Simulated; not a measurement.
Geometry optimisation: input, command and trajectory.

```yaml
crystal:
  lattice:
    - [-2.784, 2.784, 2.372]
    - [2.784, -2.784, 2.372]
    - [2.784, 2.784, -2.372]
  atoms:
    - { symbol: B, position: [0.25, 0.25, 0.0] }
    - { symbol: B, position: [0.75, 0.75, 0.0] }
    - { symbol: W, position: [0.6692, 0.1692, 0.8384] }
    - { symbol: W, position: [0.1692, 0.3308, 0.5] }
    - { symbol: W, position: [0.3308, 0.8308, 0.1616] }
    - { symbol: W, position: [0.8308, 0.6692, 0.5] }
basis:
  ecutwfc: 420
kpoints:
  mp_grid: { grid: [10, 10, 10] }
hamiltonian:
  xc: pbe
scf:
  occupations: { method: gaussian, width: 0.1 }
output:
  forces: true
  stress: true
  eigenvalues: true
relax:
  adjacent_minimum: "off"
  f_tol: 0.005
  max_steps: 80
  cell: { stress_tol: 0.05 }
```

```bash
dft run input.yaml --threads 2 --pin off --max-ram 5120MiB --backend cpu --events-out ev --progress --plain --runs-dir out
```

These are results of DFT PBE, scalar-relativistic, plane waves, PAW, not measurements.

Of 6 frames 6 are shown, positions in Å and forces in eV/Å; the SCF threshold varies from step to step. Steps run on the plane waves of an earlier cell, with a Pulay correction in the pressure. The basis is chosen afresh for the last frame, the zero of the energies, and at times for earlier ones too; energy and pressure step there, also at an unchanged geometry. The mark taken_back stands on steps that the optimiser undid.

```xyz
6
Lattice="-2.7840 2.7840 2.3720 2.7840 -2.7840 2.3720 2.7840 2.7840 -2.3720" Properties=species:S:1:pos:R:3:forces:R:3 pbc="T T T" step=1 free_energy_over_end_meV_per_atom=3.27 pressure_GPa=4.68
B     0.0000    0.0000    1.1860    0.0000    0.0000    0.0000
B     0.0000    0.0000    3.5580    0.0000    0.0000    0.0000
W     0.9421    3.7261    0.0000    0.1043    0.1043    0.0000
W     1.8419    0.9421    0.0000   -0.1043    0.1043    0.0000
W     1.8419   -0.9421    2.3720   -0.1043   -0.1043    0.0000
W     0.9421    1.8419    2.3720    0.1043   -0.1043    0.0000
6
Lattice="-2.8022 2.8022 2.4322 2.8022 -2.8022 2.4322 2.8022 2.8022 -2.4322" Properties=species:S:1:pos:R:3:forces:R:3 pbc="T T T" step=2 free_energy_over_end_meV_per_atom=10.43 pressure_GPa=-7.24 taken_back
B     0.0000    0.0000    1.2161    0.0000    0.0000    0.0000
B     0.0000    0.0000    3.6483    0.0000    0.0000    0.0000
W     0.9666    3.7688    0.0000   -0.2543   -0.2543    0.0000
W     1.8355    0.9666    0.0000    0.2543   -0.2543    0.0000
W     1.8355   -0.9666    2.4322    0.2543    0.2543    0.0000
W     0.9666    1.8355    2.4322   -0.2543    0.2543    0.0000
6
Lattice="-2.7905 2.7905 2.3959 2.7905 -2.7905 2.3959 2.7905 2.7905 -2.3959" Properties=species:S:1:pos:R:3:forces:R:3 pbc="T T T" step=3 free_energy_over_end_meV_per_atom=0.17 pressure_GPa=-0.20
B     0.0000    0.0000    1.1979    0.0000    0.0000    0.0000
B     0.0000    0.0000    3.5938    0.0000    0.0000    0.0000
W     0.9505    3.7410    0.0000   -0.0259   -0.0259    0.0000
W     1.8400    0.9505    0.0000    0.0259   -0.0259    0.0000
W     1.8400   -0.9505    2.3959    0.0259    0.0259    0.0000
W     0.9505    1.8400    2.3959   -0.0259    0.0259    0.0000
6
Lattice="-2.7909 2.7909 2.3946 2.7909 -2.7909 2.3946 2.7909 2.7909 -2.3946" Properties=species:S:1:pos:R:3:forces:R:3 pbc="T T T" step=4 free_energy_over_end_meV_per_atom=0.15 pressure_GPa=-0.16
B     0.0000    0.0000    1.1973    0.0000    0.0000    0.0000
B     0.0000    0.0000    3.5919    0.0000    0.0000    0.0000
W     0.9490    3.7400    0.0000    0.0134    0.0134    0.0000
W     1.8419    0.9490    0.0000   -0.0134    0.0134    0.0000
W     1.8419   -0.9490    2.3946   -0.0134   -0.0134    0.0000
W     0.9490    1.8419    2.3946    0.0134   -0.0134    0.0000
6
Lattice="-2.7900 2.7900 2.3952 2.7900 -2.7900 2.3952 2.7900 2.7900 -2.3952" Properties=species:S:1:pos:R:3:forces:R:3 pbc="T T T" step=5 free_energy_over_end_meV_per_atom=0.14 pressure_GPa=-0.01
B     0.0000    0.0000    1.1976    0.0000    0.0000    0.0000
B     0.0000    0.0000    3.5928    0.0000    0.0000    0.0000
W     0.9493    3.7393    0.0000   -0.0009   -0.0009    0.0000
W     1.8407    0.9493    0.0000    0.0009   -0.0009    0.0000
W     1.8407   -0.9493    2.3952    0.0009    0.0009    0.0000
W     0.9493    1.8407    2.3952   -0.0009    0.0009    0.0000
6
Lattice="-2.7900 2.7900 2.3952 2.7900 -2.7900 2.3952 2.7900 2.7900 -2.3952" Properties=species:S:1:pos:R:3:forces:R:3 pbc="T T T" step=6 free_energy_over_end_meV_per_atom=0.00 pressure_GPa=-0.01
B     0.0000    0.0000    1.1976    0.0000    0.0000    0.0000
B     0.0000    0.0000    3.5928    0.0000    0.0000    0.0000
W     0.9493    3.7393    0.0000   -0.0008   -0.0008    0.0000
W     1.8407    0.9493    0.0000    0.0008   -0.0008    0.0000
W     1.8407   -0.9493    2.3952    0.0008    0.0008    0.0000
W     0.9493    1.8407    2.3952   -0.0008    0.0008    0.0000
```

The run took 40 s on 2 threads of Arm Neoverse V2 (shared host), peak memory 0.51 GiB.

Spin–orbit coupling is left out, which can shift energies with elements as heavy as these.